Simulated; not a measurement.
## AlAs, before and after

The guess for AlAs was made by a generator: random cell by space group and Wyckoff sites (P4/mmm, No. 123). Lengths were set from tabulated atomic sizes, so they are only a guess.

start:

Space group P4/mmm (No. 123). a = 3.179 Å, b = 3.179 Å, c = 3.768 Å, α = 90.00°, β = 90.00°, γ = 90.00°
```json
{"atom": "Al", "site": "1d", "symmetry": "4/mmm", "x": "0.5000", "y": "0.5000", "z": "0.5000"}
{"atom": "As", "site": "1b", "symmetry": "4/mmm", "x": "0.0000", "y": "0.0000", "z": "0.5000"}
```

Level of theory: DFT PBE, scalar-relativistic, plane waves, PAW. Cutoff 420 eV, Gaussian smearing, Γ-centred meshes. Cell and atoms relax first on a coarse mesh and then on a finer one. In between, the cell is made exact in the group found at 0.06 Å. In metals the finer mesh still leaves noise of several meV/atom or more. The steps can't lower the symmetry of their start. No spin polarisation.

end:

Space group P4/mmm (No. 123). a = 3.729 Å, b = 3.729 Å, c = 2.811 Å, α = 90.00°, β = 90.00°, γ = 90.00°
```tsv
atom	site	symmetry	x	y	z
Al	1d	4/mmm	0.5000	0.5000	0.5000
As	1b	4/mmm	0.0000	0.0000	0.5000
```

The symmetry stays P4/mmm (No. 123). The volume per atom grows by 2.7 %, from 19.0 to 19.6 Å³. The shortest distance goes from 2.25 Å (Al–As) to 2.64 Å (Al–As). The ratio c/a of the conventional cell changes by a factor of 0.64. The energy falls by about 0.92 eV/atom (the start's value is from the coarse mesh).

| Property | Result |
| --- | --- |
| Volume per atom | 19.55 Å³ |
| Density | 4.33 g/cm³ |
| Formation energy | +0.03 eV/atom |
| Gap on the 14×14×20 mesh of the 2-atom cell | 0 eV (a metal) |

The zero of energy is the elements' standard structures at the same level; no fitted shifts are applied. The formation energy is too near zero to say whether this cell lies below the elements.

The last run used Gaussian smearing of 0.10 eV. For metals, differences of a few meV/atom aren't resolved. The reference form of As is held partly by dispersion forces, which this level lacks. Symmetry constrained the relaxation, so the result can be a saddle point. Another cell of AlAs relaxed alike, in F-43m (a cell as deposited in COD), lies 0.51 eV/atom lower, so this cell isn't the stable form at this level.

Wall times with 2 atoms in the input, where recorded: PBE single point, 1.2 s; PBE cell relaxation (4 runs), 8.2 to 85 s each. They ran on one thread of Arm Neoverse V1. Launch command: `dft run input.yaml --threads 1 --pin off --max-ram 2560MiB --backend cpu --events-out ev --progress --plain --runs-dir out`. The times give a sense of scale, and aren't a controlled comparison. The hosts were shared with other jobs. The program was a development build.
